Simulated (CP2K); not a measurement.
# TiCo3 (Pm-3m) in CP2K: reference runs

Reference runs on TiCo3: the cell as given.

Program: CP2K 2026.2. These are calculated values, not measurements. Logs are shortened: lines on timing, memory, paths and dates and some standing lists are left out, and cuts for length are marked.

### 1 The crystal as given

It takes space group Pm-3m (No. 221, cubic). Conventional cell: a = 3.571 Å, b = 3.571 Å, c = 3.571 Å, α = 90.00°, β = 90.00°, γ = 90.00°. Co (site symmetry 4/mmm) has 8 Co at 2.53 Å and 4 Ti at 2.53 Å as nearest neighbours. Ti (site symmetry m-3m) has 12 Co at 2.53 Å as nearest neighbours.

### 2 Single point, PBE, collinear spin, ferromagnetic start

Input file tico3_scf.inp:

```
&GLOBAL
  PROJECT tico3_scf
  RUN_TYPE ENERGY_FORCE
  PRINT_LEVEL LOW
&END GLOBAL
&FORCE_EVAL
  METHOD QS
  STRESS_TENSOR ANALYTICAL
  &DFT
    BASIS_SET_FILE_NAME BASIS_MOLOPT_UZH
    BASIS_SET_FILE_NAME BASIS_MOLOPT_UCL
    POTENTIAL_FILE_NAME POTENTIAL_UZH
    UKS T
    MULTIPLICITY 8
    &MGRID
      CUTOFF 850
      REL_CUTOFF 60
      NGRIDS 5
    &END MGRID
    &QS
      METHOD GPW
      EPS_DEFAULT 1.0E-10
    &END QS
    &KPOINTS
      SCHEME MONKHORST-PACK 8 8 8
      GAMMA_CENTERED T
      SYMMETRY T
      SYMMETRY_BACKEND SPGLIB
    &END KPOINTS
    &SCF
      SCF_GUESS ATOMIC
      EPS_SCF 1.0E-6
      MAX_SCF 150
      ADDED_MOS 26 33
      CHOLESKY OFF
      EPS_EIGVAL 1.0E-7
      &DIAGONALIZATION ON
        ALGORITHM STANDARD
      &END DIAGONALIZATION
      &MIXING ON
        METHOD PULAY_MIXING
        ALPHA 0.4
        BETA 1.5
        NBUFFER 6
      &END MIXING
      &SMEAR ON
        METHOD FERMI_DIRAC
        ELECTRONIC_TEMPERATURE 580.23
      &END SMEAR
    &END SCF
    &XC
      &XC_FUNCTIONAL PBE
      &END XC_FUNCTIONAL
    &END XC
    &PRINT
      &KPOINTS ON
      &END KPOINTS
      &MULLIKEN ON
      &END MULLIKEN
      &MO ON
        ENERGIES T
        OCCUPATION_NUMBERS T
        &EACH
          QS_SCF 0
        &END EACH
        ADD_LAST NUMERIC
      &END MO
      &LOWDIN ON
      &END LOWDIN
      &HIRSHFELD ON
        SHAPE_FUNCTION DENSITY
      &END HIRSHFELD
    &END PRINT
  &END DFT
  &SUBSYS
    &CELL
      A 3.5710000000 0.0000000000 0.0000000000
      B 0.0000000000 3.5710000000 0.0000000000
      C 0.0000000000 0.0000000000 3.5710000000
      PERIODIC XYZ
    &END CELL
    &COORD
      SCALED
      Co  0.5000000000 0.5000000000 0.0000000000
      Co  0.5000000000 0.0000000000 0.5000000000
      Co  0.0000000000 0.5000000000 0.5000000000
      Ti  0.0000000000 0.0000000000 0.0000000000
    &END COORD
    &KIND Co
      BASIS_SET TZVP-MOLOPT-PBE-GTH-q17
      POTENTIAL GTH-PBE-q17
      MAGNETIZATION 2.0
    &END KIND
    &KIND Ti
      BASIS_SET TZVP-MOLOPT-SR-GTH-q12
      POTENTIAL GTH-PBE-q12
      POTENTIAL_FILE_NAME GTH_POTENTIALS
      MAGNETIZATION 1.0
    &END KIND
    &PRINT
      &ATOMIC_COORDINATES ON
      &END ATOMIC_COORDINATES
      &CELL ON
      &END CELL
    &END PRINT
  &END SUBSYS
  &PRINT
    &FORCES ON
    &END FORCES
    &STRESS_TENSOR ON
    &END STRESS_TENSOR
  &END PRINT
&END FORCE_EVAL
```

Potentials or basis: POTENTIAL_UZH Co GTH-PBE-q17; GTH_POTENTIALS Ti GTH-PBE-q12; TZVP-MOLOPT-PBE-GTH, TZVP-MOLOPT-SR-GTH basis.

Run with:

```bash
$ OMP_NUM_THREADS=1 mpirun -n 2 cp2k.psmp -i tico3_scf.inp -o tico3_scf.out
```

tico3_scf.out:

```text

 CP2K| version string:                                       CP2K version 2026.2
 CP2K| Input file name                                             tico3_scf.inp

 GLOBAL| Force Environment number                                              1
 GLOBAL| Basis set file name                                    BASIS_MOLOPT_UZH
 GLOBAL| Potential file name                                       POTENTIAL_UZH
 GLOBAL| MM Potential file name                                     MM_POTENTIAL
 GLOBAL| Coordinate file name                                      __STD_INPUT__
 GLOBAL| Method name                                                        CP2K
 GLOBAL| Project name                                                  tico3_scf
 GLOBAL| Run type                                                   ENERGY_FORCE
 GLOBAL| FFT library                                                       FFTW3
 GLOBAL| Diagonalization library                                       ScaLAPACK
 GLOBAL| Cholesky decomposition library                                ScaLAPACK
 GLOBAL| DGEMM library                                                      BLAS
 GLOBAL| Direct generalized diagonalization requested                          F
 GLOBAL| Matrix multiplication library                                 ScaLAPACK
 GLOBAL| Global print level                                                  LOW
 GLOBAL| Total number of message passing processes                             2
 GLOBAL| Number of threads for this process                                    1
 GLOBAL| CPU model name                                 Intel(R) Xeon(R) 6975P-C

 CELL| Volume [angstrom^3]:                                            45.537538
 CELL| Vector a [angstrom]:       3.571     0.000     0.000   |a| =     3.571000
 CELL| Vector b [angstrom]:       0.000     3.571     0.000   |b| =     3.571000
 CELL| Vector c [angstrom]:       0.000     0.000     3.571   |c| =     3.571000
 CELL| Angle (b,c), alpha [degree]:                                    90.000000
 CELL| Angle (a,c), beta  [degree]:                                    90.000000
 CELL| Angle (a,b), gamma [degree]:                                    90.000000
 CELL| Numerically orthorhombic:                                             YES
 CELL| Periodicity                                                           XYZ

 CELL_REF| Volume [angstrom^3]:                                        45.537538
 CELL_REF| Vector a [angstrom     3.571     0.000     0.000   |a| =     3.571000
 CELL_REF| Vector b [angstrom     0.000     3.571     0.000   |b| =     3.571000
 CELL_REF| Vector c [angstrom     0.000     0.000     3.571   |c| =     3.571000
 CELL_REF| Angle (b,c), alpha [degree]:                                90.000000
 CELL_REF| Angle (a,c), beta  [degree]:                                90.000000
 CELL_REF| Angle (a,b), gamma [degree]:                                90.000000
 CELL_REF| Numerically orthorhombic:                                         YES
 CELL_REF| Periodicity                                                       XYZ

[... 8 lines left out ...]
 TOTAL NUMBERS AND MAXIMUM NUMBERS

  Total number of            - Atomic kinds:                                   2
                             - Atoms:                                          4
[... 149 lines left out ...]
  Total energy:                                              -494.34539981436421
  Total energy (extrapolated to T->0):                       -494.34472892656805

 MO| ALPHA EIGENVALUES AND OCCUPATION NUMBERS FOR K POINT 1
 MO|
 MO|  Index      Eigenvalue [a.u.]        Eigenvalue [eV]             Occupation
 MO|      1              -2.994826             -81.493368               1.000000
 MO|      2              -2.994584             -81.486773               1.000000
 MO|      3              -2.994584             -81.486773               1.000000
 MO|      4              -1.652786             -44.974595               1.000000
 MO|      5              -1.645771             -44.783707               1.000000
 MO|      6              -1.645703             -44.781856               1.000000
[... 924 lines left out ...]
 MO|     60               1.715957              46.693556               0.000000
 MO|     61               1.787046              48.628008               0.000000
 MO| Sum:                                                              30.188512
 MO| E(Fermi):            0.516183 a.u.         14.046060 eV

 [... the levels of further k-points ...]

  Integrated spin density:                                          2.6960585075
  Integrated absolute spin density:                                 4.1212790959

 !-----------------------------------------------------------------------------!
                     Mulliken Population Analysis

 #  Atom  Element  Kind  Atomic population (alpha,beta) Net charge  Spin moment
       1     Co       1         8.942786     7.772569     0.284645     1.170217
       2     Co       1         8.942786     7.772569     0.284645     1.170217
       3     Co       1         8.942786     7.772569     0.284646     1.170217
       4     Ti       2         6.019671     6.834265    -0.853936    -0.814593
 # Total charge and spin       32.848029    30.151971    -0.000000     2.696059

 !-----------------------------------------------------------------------------!

 !-----------------------------------------------------------------------------!
                           Hirshfeld Charges

  #Atom  Element  Kind  Ref Charge     Population       Spin moment  Net charge
      1       Co     1      17.000    9.047   7.998            1.049     -0.046
      2       Co     1      17.000    9.047   7.998            1.049     -0.046
      3       Co     1      17.000    9.047   7.998            1.049     -0.046
      4       Ti     2      12.000    5.706   6.156           -0.450      0.137

  Total Charge                                                            0.000
 !-----------------------------------------------------------------------------!

 LOWDIN POPULATION ANALYSIS

 #  Atom  Element  Kind  Atomic population (alpha,beta) Net charge  Spin moment
       1     Co       1         9.050272     7.941262     0.008466     1.109010
       2     Co       1         9.078663     7.986628    -0.065291     1.092035
       3     Co       1         8.956972     7.950463     0.092565     1.006510
       4     Ti       2         5.762122     6.273618    -0.035741    -0.511496
 # Total charge and spin       32.848029    30.151971    -0.000000     2.696059

 ENERGY| Total FORCE_EVAL ( QS ) energy [hartree]           -494.345386704839996

 FORCES| Atomic forces [hartree/bohr]
 FORCES|   Atom     x               y               z               |f|
 FORCES|      1 -2.11722445E-08 -2.11705769E-08  2.11252831E-08   3.66433466E-08
 FORCES|      2 -2.11693906E-08  2.11265406E-08 -2.11705179E-08   3.66423886E-08
 FORCES|      3  2.11259430E-08 -2.11715170E-08 -2.11707570E-08   3.66434107E-08
 FORCES|      4  1.35766192E-09  1.35764630E-09  1.35763775E-09   2.35151645E-09
 FORCES| Sum    -1.98580301E-08 -1.98579070E-08 -1.98583540E-08
 FORCES| Total atomic force                                       3.43952330E-08

 STRESS| Analytical stress tensor [bar]
 STRESS|                        x                   y                   z
 STRESS|      x        7.30067190479E+04  -4.73748700582E-03  -4.73842238967E-03
 STRESS|      y       -4.73748700582E-03   7.30067149949E+04  -4.73815266717E-03
 STRESS|      z       -4.73842238967E-03  -4.73815266717E-03   7.30065884667E+04
 STRESS| 1/3 Trace                                             7.30066741699E+04
 STRESS| Determinant                                           3.89123709709E+14

 STRESS| Eigenvectors and eigenvalues of the analytical stress tensor [bar]
 STRESS|                        1                   2                   3
 STRESS| Eigenvalues   7.30065881050E+04   7.30067122164E+04   7.30067221881E+04
 STRESS|      x           0.037534032825      0.544026453802      0.838228139556
 STRESS|      y           0.038687729428      0.837399246062     -0.545220838089
 STRESS|      z           0.998546171177     -0.052893480296     -0.010383822543
```

Wall time 2.2 min (2 MPI ranks of Intel Xeon 6975P-C (Granite Rapids), shared host).

What came out:

```yaml
Free_energy: -13451.8221 eV
Pressure: 7.3 GPa
Net_moment: 2.70 μB per cell
Absolute_moment: 4.12 μB per cell
Site_moments: Co +1.17; Ti -0.81 μB
Mulliken_charges: Co +0.28; Ti -0.85 e
Hirshfeld_charges: Co -0.05; Ti +0.14 e
```

Caveat: Mulliken charges move with the basis; the basis of atomic orbitals isn't converged, which shifts pressures, moduli and gaps.
